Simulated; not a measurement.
# Relaxing TiPd

Computed with an electronic-structure code, DFT PBEsol, scalar-relativistic, plane waves, PAW. Run with 420 eV cutoff, 16×16×12 k-mesh, Gaussian smearing of 0.10 eV, no spin polarisation.

What was changed: biaxial strain in the a-b plane, c and atoms relaxed: -4.0 %.

Input:

```yaml
crystal:
  lattice:
    - [2.6807018194, 0.0, 0.0]
    - [0.0, 2.6807018194, 0.0]
    - [0.0, 0.0, 3.9256984222]
  atoms:
    - { symbol: Ti, position: [0.0, 0.0, 0.0] }
    - { symbol: Pd, position: [0.5, 0.5, 0.5] }
basis:
  ecutwfc: 420
kpoints:
  mp_grid: { grid: [16, 16, 12] }
hamiltonian:
  xc: pbesol
scf:
  occupations: { method: gaussian, width: 0.1 }
output:
  forces: true
  stress: true
  eigenvalues: true
relax:
  adjacent_minimum: "off"
  f_tol: 0.008
  max_steps: 40
  cell: { stress_tol: 0.05, fix: [a, b, gamma] }
```

F is the free energy. Steps run on the plane waves of an earlier cell, but the last one, and at times one on the way, on a freshly chosen basis, so a repeated geometry can differ a little in energy. The held parts of the cell keep their stress, so P needn't end at zero.

Steps:

```tsv
step	F − F(1) (eV)	largest force component (eV/Å)	V (Å³/atom)	P (GPa)
1	0.0000	0.000	14.105	11.25
2	-0.0067	0.000	14.429	6.37
3	-0.0079	0.000	14.343	7.61
4	-0.0080	0.000	14.343	7.60
```

Relaxed structure:

```yaml
crystal:
  lattice:
    - [2.68070, 0.00000, 0.00000]
    - [0.00000, 2.68070, 0.00000]
    - [0.00000, 0.00000, 3.99176]
  atoms:
    - { symbol: Ti, position: [0.00000, 0.00000, 0.00000] }
    - { symbol: Pd, position: [0.50000, 0.50000, 0.50000] }
```

Symmetry: P4/mmm, No. 123, tetragonal system. The conventional cell has a = 2.681 Å, b = 2.681 Å, c = 3.992 Å, α = 90.00°, β = 90.00°, γ = 90.00°. Around Ti (site symmetry 4/mmm) lie 4 Ti at 2.68 Å and 8 Pd at 2.75 Å. Pd (site symmetry 4/mmm) is surrounded by 4 Pd at 2.68 Å and 8 Ti at 2.75 Å.

The run converged. The run took of the order of 19 core-seconds.